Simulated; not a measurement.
Level of theory: DFT PBE, scalar-relativistic, plane waves, PAW. All cells share a 420 eV cutoff and Γ-centred k meshes spaced at most 0.3 Å⁻¹ (0.19 for metals, 2π included).

Temperature and zero-point effects are left out. The comparison covers the computed candidates alone. For metals, differences of a few meV/atom aren't resolved. No run is spin-polarised.

(1) Which is lower for V3As, the Ni3Sn (D0_19) or the BiF3 (D0_3) structure, and by how much?

(2) Which is lower for V3As, the Li3N or the BiF3 (D0_3) structure, and by how much?

(3) Which is lower for V3As, the A15 or the BiF3 (D0_3) structure, and by how much?

Results:

(1) The Ni3Sn (D0_19) structure, by 111 meV/atom. It takes 13.6 Å³/atom against 13.3.

(2) The BiF3 (D0_3) structure, by 820 meV/atom. It takes 13.3 Å³/atom against 18.2.

(3) The A15 structure, by 302 meV/atom. It takes 13.2 Å³/atom against 13.3.

Run times: 7 of the runs behind this (PBE cell relaxation) took 3.1 to 97 s of wall time each (median 14 s), on 1 to 2 threads of various AMD EPYC, Arm Neoverse and Intel Xeon processors (where recorded). Some hosts were shared, and the program was a development build.
